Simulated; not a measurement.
**ZnO: stationary points along a deformation path**

Level of theory: DFT r2SCAN, scalar-relativistic, plane waves, PAW. Settings: plane waves to 500 eV, k-mesh 12×12×12 (Γ-centred), Gaussian smearing 0.05 eV. No spin polarisation. Energies are free energies at this smearing, counted from the undisturbed cell; pressure is positive in compression.

Reference structure (as given, not relaxed at this level; it stands at -6.7 GPa; this zinc-blende form isn't the usual structure):

```
CELL_PARAMETERS angstrom
0.00000 2.31450 2.31450
2.31450 0.00000 2.31450
2.31450 2.31450 0.00000
ATOMIC_POSITIONS crystal
Zn 0.00000 0.00000 0.00000
O 0.75000 0.75000 0.75000
```

At fixed volume and fractional coordinates, lengths along (0.000, 0.000, 1.000) are scaled against those across it; ρ is that ratio over its starting value. V = 12.399 Å³/atom. Δσ is the stress along the axis less the mean stress across it (compression positive).

| ρ | ΔE (meV/atom) | Δσ (GPa) | space group |
| --- | --- | --- | --- |
| 0.707 | 106.8 | 11.87 | I-4m2 |
| 0.780 | 56.5 | 8.18 | I-4m2 |
| 0.850 | 25.9 | 5.67 | I-4m2 |
| 0.920 | 7.5 | 3.29 | I-4m2 |
| 1.000 | 0.0 | 0.00 | F-43m |
| 1.100 | 13.0 | -5.72 | I-4m2 |
| 1.200 | 55.4 | -13.67 | I-4m2 |
| 1.300 | 131.9 | -23.88 | I-4m2 |
| 1.414 | 264.5 | -37.80 | I-4m2 |

Q: How does the stress give the slope of the energy, and where is the energy stationary?

A: Along the path d ln(length) is 2/3 d ln ρ on the axis and −1/3 d ln ρ across it, so dE/d ln ρ = −(2/3) V Δσ: the energy falls with ρ where Δσ is positive. Δσ vanishes or changes sign at ρ = 1.000 (F-43m), a minimum at 0.0 meV/atom. Pairs of stationary points between two samples would go unseen, and could change a minimum read from distant neighbours into a maximum. At ρ = 1.000 the cell is cubic, where symmetry alone makes the stress isotropic and the slope zero.

Q: Which shear constant sets the curvature at ρ = 1?

A: For a cubic crystal E/V = (2/3) C (ln ρ)² with C = C′ = (C11 − C12)/2, so Δσ = −2C ln ρ. The parabola of Δσ against ln ρ through ρ = 0.920, 1 and 1.100 gives C ≈ 25 GPa with the ions clamped, rough because the steps are large. It is the stress–strain coefficient at this cell's pressure of -6.7 GPa, not the zero-pressure constant.

Q: Integrate that slope from ρ = 1 to 1.300 by the trapezoid rule.

A: With V/N in Å³ and 1 eV/Å³ = 160.2 GPa the slopes at ρ = 1.000, 1.100, 1.200, 1.300 are 0, 295, 705, 1232 meV/atom per unit of ln ρ. The steps add 14.1 + 43.5 + 77.5 = 135.1 meV/atom, against 131.9 from the energies; the trapezoid rule misses the curvature of the slope within each step.

Cost: 9 of the runs behind this (r2SCAN single point; inputs of 2 atoms) took 4.3 to 11 s of wall time each (median 9.6 s), on one thread (processor not recorded). The program was a development build.
